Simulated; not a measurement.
input.yaml

```yaml
crystal:
  lattice:
    - [4.73, 0.0, 0.0]
    - [-2.365, 4.0963001599, 0.0]
    - [0.0, 0.0, 7.68]
  atoms:
    - { symbol: Ca, position: [0.0, 0.0, 0.0] }
    - { symbol: Mg, position: [0.3333333333, 0.6666666667, 0.6299] }
    - { symbol: Mg, position: [0.6666666667, 0.3333333333, 0.3701] }
    - { symbol: Bi, position: [0.3333333333, 0.6666666667, 0.2422] }
    - { symbol: Bi, position: [0.6666666667, 0.3333333333, 0.7578] }
basis:
  ecutwfc: 420
kpoints:
  mp_grid: { grid: [9, 9, 6] }
hamiltonian:
  xc: pbe
scf:
  occupations: { method: gaussian, width: 0.02 }
output:
  forces: true
  stress: true
  eigenvalues: true
  populations: true
```

Launched with
```bash
dft run input.yaml --threads 1 --pin off --max-ram 2560MiB --backend cpu --events-out ev --progress --plain --runs-dir out
```

Theory: DFT PBE, scalar-relativistic, plane waves, PAW.

Part of what the program printed, abridged:

```
Pseudopotentials: kind: paw
Pseudopotential: Ca, paw, valence charge 10, recommended cutoff 420 eV (normal)
Pseudopotential: Mg, paw, valence charge 10, recommended cutoff 420 eV (normal)
Pseudopotential: Bi, paw, valence charge 15, recommended cutoff 420 eV (normal)
Functional definition: PBE
Crystal: 5 atoms, lattice volume = 148.804 Å³
Basis set: ecut = 420 eV, 2875 PW (Γ), exchange–correlation on 64×64×108 points (8 copies of the dense FFT grid, shifted against one another)
Bands: 36, of which v1, the nominal top of the filled ones, is band 30 counted from 1 (29 counted from 0)
Symmetry: 12 space group operations
Space group: P-3m1 (ITA 164), of the structure as read, at distance tolerance 5.3e-5 Å
k-points: 62 of 486
Initial density: superposition of atomic densities (neutral atoms: chi_scale 0, normalization atom), corrected by the library's trained network
Initial wavefunctions: pseudopotential atomic-orbital guess
Functional: x = pbe(κ = 0.804, μ = 0.21951497), c = pbe(β = 0.06672455)
SCF iter   1: F=—  HF=-30460.323784 eV  |F-HF|=—  |Δ(HF+E_count)|=         —  Δρ=2.05e-3  dr2=1.39e-2  ethr=1.77e-3  ⟨swp⟩=10.2  Hψ=12321  notcnv=0
SCF iter   2: F=—  HF=-30460.323079 eV  |F-HF|=—  |Δ(HF+E_count)|=   7.05e-4  Δρ=1.29e-3  dr2=5.10e-3  ethr=2.32e-5  ⟨swp⟩=2.6  Hψ=3420  notcnv=0  defer=98
SCF iter   3: F=—  HF=-30460.322637 eV  |F-HF|=—  |Δ(HF+E_count)|=   4.42e-4  Δρ=4.51e-4  dr2=1.12e-3  ethr=8.49e-6  ⟨swp⟩=2.0  Hψ=2885  notcnv=0  defer=98
SCF iter   4: F=—  HF=-30460.322541 eV  |F-HF|=—  |Δ(HF+E_count)|=   9.61e-5  Δρ=1.68e-4  dr2=1.12e-4  ethr=1.87e-6  ⟨swp⟩=2.0  Hψ=2658  notcnv=0  defer=98
SCF iter   5: F=—  HF=-30460.322550 eV  |F-HF|=—  |Δ(HF+E_count)|=   9.30e-6  Δρ=4.30e-5  dr2=5.97e-6  ethr=1.87e-7  ⟨swp⟩=2.0  Hψ=3434  notcnv=0  defer=98
SCF iter   6: F=—  HF=-30460.322545 eV  |F-HF|=—  |Δ(HF+E_count)|=   4.99e-6  Δρ=1.25e-5  dr2=6.19e-7  ethr=9.94e-9  ⟨swp⟩=2.0  Hψ=3436  notcnv=0  defer=99
SCF iter   7: F=-30460.322546 eV  HF=-30460.322546 eV  |F-HF|=2.70e-8  |Δ(HF+E_count)|=   3.33e-7  Δρ=4.84e-6  dr2=6.36e-8  ethr=1.67e-10  ⟨swp⟩=10.1  Hψ=10791  notcnv=0
SCF 1 converged in 7 iterations: F = -30460.322546 eV  dr2 = 6.36e-8
SCF converged after 7 iterations
Free energy (F): -30460.322546 eV
Harris-Foulkes:  -30460.322546 eV  (|F-HF|=2.70e-8)
Internal energy: -30460.322546 eV  (E = F + TS)
E sigma→0 (E₀):  -30460.322546 eV
Fermi energy:    8.005940 eV
--- Per-component energies (eV) ---
  E_band       = -1087.936574
  E_kinetic    = 1038.062710
  E_local      = -7393.135423  (includes V_loc(G=0)·N_el)
  E_nonlocal   = 1368.829537
  E_hartree    = 2563.393388
  E_xc         = -496.841958
  E_vxc        = -533.980387  (∫ρ·V_xc dr)
  E_paw        = -22771.321408  (= ΣΔE_a)
  E_vpaw       = -694.505606  (= ΣTr[D̂ρ^β])
  E_aug_tail   = -0.000893  (compensation charges beyond the density's cutoff)
  E_ewald      = -4769.308498
  E_smearing   =  0.000000  (= −TS)
--- Forces (eV/Å), atoms counted from 1 ---
  atom   1  Ca     0.00000000     0.00000000     0.00000000
  atom   2  Mg     0.00000000     0.00000000    -0.05198831
  atom   3  Mg     0.00000000     0.00000000     0.05198831
  atom   4  Bi     0.00000000     0.00000000    -0.15078996
  atom   5  Bi     0.00000000     0.00000000     0.15078996
--- Stress (GPa, compression-positive) ---
        1.454942       0.000000       0.000000
        0.000000       1.454942       0.000000
        0.000000       0.000000       1.098322
  P = ⅓ Tr σ = 1.3361 GPa (13.361 kbar)
--- Band table (eV; the first three rows and the last of 62) ---
  k-point 0: bands = ["-68.6144", "-68.6138", "-35.3706", "-35.3706", "-35.3684", "-35.3671", "-35.3671", "-35.3647", "-33.9315", "-14.9569", "-14.9569", "-14.9529", "-14.3020", "-14.3020", "-14.2831", "-14.2786", "-14.2740", "-14.2740", "-14.2644", "-14.2644", "-14.2589", "-14.2589", "-3.3999", "-2.6999", "3.3980", "6.5183", "6.5183", "7.6183", "7.6183", "7.7233", "8.2886", "8.6482", "9.8380", "10.0476", "10.0476", "10.5987"]
  k-point 1: bands = ["-68.6144", "-68.6138", "-35.3706", "-35.3706", "-35.3684", "-35.3671", "-35.3671", "-35.3647", "-33.9315", "-14.9569", "-14.9569", "-14.9529", "-14.3015", "-14.3015", "-14.2830", "-14.2787", "-14.2743", "-14.2743", "-14.2644", "-14.2644", "-14.2591", "-14.2591", "-3.3608", "-2.7565", "3.5616", "6.5671", "6.5671", "6.8696", "7.5160", "7.5160", "8.6582", "8.9968", "10.0213", "10.0213", "10.0566", "10.7112"]
  k-point 2: bands = ["-68.6144", "-68.6138", "-35.3706", "-35.3706", "-35.3684", "-35.3671", "-35.3671", "-35.3647", "-33.9315", "-14.9569", "-14.9569", "-14.9529", "-14.3004", "-14.3004", "-14.2829", "-14.2789", "-14.2750", "-14.2750", "-14.2643", "-14.2643", "-14.2595", "-14.2595", "-3.2500", "-2.9013", "4.0101", "5.8635", "6.7024", "6.7024", "7.2842", "7.2842", "8.7367", "9.3257", "9.9491", "9.9491", "10.7759", "11.0775"]
  k-point 61: bands = ["-68.6141", "-68.6141", "-35.3711", "-35.3704", "-35.3704", "-35.3667", "-35.3651", "-35.3651", "-33.9308", "-14.9664", "-14.9576", "-14.9576", "-14.2984", "-14.2908", "-14.2908", "-14.2784", "-14.2784", "-14.2747", "-14.2622", "-14.2606", "-14.2571", "-14.2571", "-2.5842", "-2.5842", "3.8223", "3.8223", "4.8148", "4.9209", "6.4503", "6.4503", "9.3834", "9.3834", "10.5094", "10.7710", "11.2746", "11.2746"]
--- Löwdin populations: 5 sites ---
  site symbol q [e]
     0     Ca      8.4388
     1     Mg      8.7133
     2     Mg      8.7133
     3     Bi     16.7505
     4     Bi     16.7505
  spilling = 0.010561 (of n_electrons = 60.000000)
```

Self-consistency was reached.

Time: 13 s on 1 thread of Intel(R) Xeon(R) Platinum 8488C (Sapphire Rapids), with other jobs on the host, peak memory 0.66 GiB.

Spin–orbit coupling is left out, which can shift energies with elements as heavy as these.